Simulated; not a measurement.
## Bands of BaHI

```
CELL_PARAMETERS angstrom
4.77581 0.00000 0.00000
0.00000 4.77581 0.00000
0.00000 0.00000 7.80023
ATOMIC_POSITIONS crystal
Ba 0.50000 0.00000 0.82690
Ba 0.00000 0.50000 0.17310
H 0.50000 0.50000 0.00000
H 0.00000 0.00000 0.00000
I 0.00000 0.50000 0.65957
I 0.50000 0.00000 0.34043
```

Atom numbers follow the list: Ba1, Ba2, H3, H4, I5, I6.

Structure from Materials Project entry mp-23862 (possibly hypothetical), not relaxed further.

No spin–orbit coupling, which matters for the heavy atoms here.

Theory: DFT, PBE, all-electron LAPW, scalar-relativistic.

The runs use a Γ-centred 4×4×3 k mesh, Fermi–Dirac smearing of 0.02 eV, basis error target 1 meV/atom, no spin polarisation.

Points in fractions of the reciprocal vectors of this cell: Γ (0, 0, 0), X (0, 0.5, 0), M (0.5, 0.5, 0), Z (0, 0, 0.5), R (0, 0.5, 0.5), A (0.5, 0.5, 0.5). The path joins them by straight lines in the order Γ–X–M–Γ–Z–R–A–Z–X; legs that retrace an earlier one aren't tabulated. Energies are in eV from the top of the valence band.

(1) Is there a gap, and where are the band edges?

(2) List the levels between -8 and 5 eV at the symmetry points.

Answers

(1) 2.81 eV, direct at Z (0, 0, 0.5).

(2) 
Γ: -2.83, -1.76 (×2), -1.47, -1.33, -1.04 (×2), -0.93, 3.20, 3.53, 3.91 (×2), 4.32, 4.42
X: -2.69 (×2), -1.83 (×2), -1.63 (×2), -0.44 (×2), 3.73 (×2), 3.78 (×2), 4.24 (×2)
M: -2.57 (×2), -1.78 (×2), -1.47 (×2), -0.99 (×2), 3.33 (×2)
Z: -2.73, -2.59, -1.81 (×2), -1.32, -0.98 (×2), 0.00, 2.81, 3.87, 3.99 (×2), 4.53
R: -2.97 (×2), -1.65 (×2), -1.50 (×2), -0.75 (×2), 4.13 (×2), 4.34 (×2)
A: -2.61 (×2), -2.07 (×2), -1.46 (×2), -0.90 (×2), 4.60 (×2)

Timing: the run behind this (6 atoms in its input) took 77 s of wall time on 2 threads of Intel Xeon at 2.5 GHz (Skylake/Cascade Lake), with a peak memory of 0.41 GiB. Launch command: `dft run input.yaml --threads 2 --pin off --max-ram 6144MiB --backend cpu --events-out ev --progress --plain --runs-dir out`. The host was shared with other jobs. The program was a development build.
